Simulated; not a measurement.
## AlAs under changes of volume

One of the cells (22.675 Å³/atom); the others are scaled copies at fixed shape and fractional positions:

```
As Al
1.0
     0.00000    2.83040    2.83040
     2.83040    0.00000    2.83040
     2.83040    2.83040    0.00000
As Al
1 1
Direct
  0.75000 0.75000 0.75000
  0.00000 0.00000 0.00000
```

- Program: an electronic-structure code
- Functional: wPBEh
- Potentials or basis: built-in PAW
- Cutoff: 420 eV (not typed: the program's choice for these potentials)
- k mesh: 4 × 4 × 4
- Occupations: fermi-dirac, width 0.05 eV
- Spin: no spin polarisation

```csv
volume (Å³/atom),energy over the lowest point (meV/atom),pressure (GPa),gap on the mesh (eV)
21.314,38.46,7.3,2.00
21.768,?,?,?
22.221,8.97,3.3,2.07
22.675,2.16,1.6,2.10
23.128,0.00,0.0,2.13
23.582,1.98,-1.4,2.15
24.035,7.73,-2.7,2.18
```

Question: What does the run at 21.768 Å³/atom give?

Answer: Energy over the lowest point 20.91 meV/atom; pressure 5.2 GPa; gap on the mesh 2.04 eV.

Worked out: A Birch-Murnaghan fit of order 3 (a polynomial in V^(-2/3)) to the other rows has its minimum at 23.13 Å³/atom with B0 = V·E''(V) = 75 GPa and B' = 4.2. It gives 20.86 meV/atom at 21.768 Å³/atom, against the run's 20.91, and -dE/dV = 5.2 GPa, against 5.2. A straight line through the other rows of the gap, of slope 1.48 eV per unit of ln V, gives 2.04 eV, against the run's 2.04.

Energies are extrapolated to zero smearing.

Caveats: all runs use coarse meshes; the PAW data sets come from PBE, with cores solved anew for the run's functional, which leaves a small shift of forces and pressure; the thresholds are loose for stress.

A mesh can miss the band edges. Spin-orbit coupling on As is left out.

Run times: 7 timed runs behind this (wPBEh single point; inputs of 2 atoms) needed 5.6 to 6 s of wall time each (median 5.9 s), on 2 threads of Arm Neoverse V2. Launch command: `dft run input.yaml --threads 2 --pin off --max-ram 5632MiB --backend cpu --events-out ev --progress --plain --runs-dir out`. The hosts were shared with other jobs. The program was a development build.
